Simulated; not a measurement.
## Os: stiffness from a series of strains

```xyz
1
Lattice="0.0000 1.9450 1.9450 1.9450 0.0000 1.9450 1.9450 1.9450 0.0000" Properties=species:S:1:pos:R:3 pbc="T T T"
Os    0.0000    0.0000    0.0000
```

The conventional cell has a = 3.890 Å, b = 3.890 Å, c = 3.890 Å, α = 90.00°, β = 90.00°, γ = 90.00°. Os (atom 1) is surrounded by 12 Os at 2.75 Å.

The cell comes from COD entry 1534943, which wasn't checked; take it as a given geometry.

No spin–orbit coupling, which matters for the heavy atoms here.

Level of theory: DFT, PBE, all-electron LAPW, scalar-relativistic.

Numerical set-up: a Γ-centred 14×14×14 k mesh, Fermi–Dirac smearing of 0.05 eV, basis error target 0.5 meV/atom, no spin polarisation.

The strain is applied along the Cartesian axes of the cell as listed (the other components stay zero). Fractional coordinates are held (clamped ions).

σ is the change of stress from the unstrained cell, whose pressure is -9.40 GPa (positive in compression); in σ tension is positive, so slopes are stress–strain coefficients at that pressure. In a metal the k mesh adds noise.

Only quantities that a quadratic follows smoothly over the whole series are listed; rougher ones are left out.

```
    εzz  σzz (GPa)  σxx (GPa)
-0.0300     -17.61      -8.31
-0.0200     -11.24      -5.41
-0.0100      -5.36      -2.65
 0.0000       0.00       0.00
 0.0100       5.01       2.48
 0.0300      14.59       6.66
```

Question: Fit the series and read off the stiffness at zero strain.

Answer: Least-squares fits y = p0 + p1 x + p2 x² to the rows give σzz (GPa): p1 = 534, p2 = -1700; σxx (GPa): p1 = 251, p2 = -920. So C11 = 534 GPa and C12 = 251 GPa, which gives B = (C11 + 2 C12)/3 = 345 GPa.

Question: One run, at εzz = 0.0200, is withheld. Predict its row.

Answer: The fits give 10.02, 4.64; the run gave 9.87, 4.70.

Run times: 7 timed runs behind this took 19 to 33 s of wall time each (median 29 s), on one thread of Arm Neoverse V2 (where recorded). Launch command of the longest: `dft run input.yaml --threads 1 --pin off --max-ram 3072MiB --backend cpu --events-out ev --progress --plain --runs-dir out`. Some hosts were shared with other jobs. The program was a development build.
